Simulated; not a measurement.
PbO2: the effect of functional

The system is PbO2.

```xyz
6
Lattice="4.9950 0.0000 0.0000 0.0000 4.9950 0.0000 0.0000 0.0000 3.4090" Properties=species:S:1:pos:R:3 pbc="T T T"
Pb    2.4975    2.4975    1.7045
Pb    0.0000    0.0000    0.0000
O     3.4594    3.4594    0.0000
O     4.0331    0.9619    1.7045
O     0.9619    4.0331    1.7045
O     1.5356    1.5356    0.0000
```

The cell is a database's computed one.

Alike in all runs:

| Quantity | Value |
| --- | --- |
| Program | unnamed code |
| Task | band structure |
| Potentials or basis | all-electron LAPW, scalar-relativistic |
| Cutoff | 343 eV (chosen from the basis error) |
| Basis error allowed | 0.002 eV/atom |
| k mesh | 6 × 6 × 8 |
| Occupations | fermi-dirac, width 0.05 eV |
| Spin | no spin polarisation |

| functional | pressure (GPa) |
| --- | --- |
| PBEsol | ? |
| LDA | -3.9 |
| r2SCAN | -0.8 |
| PBE | 5.7 |

What does the run with functional PBEsol give?

Pressure 0.3 GPa.

Time and hardware: 4 timed runs behind this (inputs of 6 atoms) took 31 to 36 s of wall time each, on 4 threads of Intel Xeon Platinum 8259CL (Skylake/Cascade Lake). The hosts were shared, so the times are rough. The program was a development build.
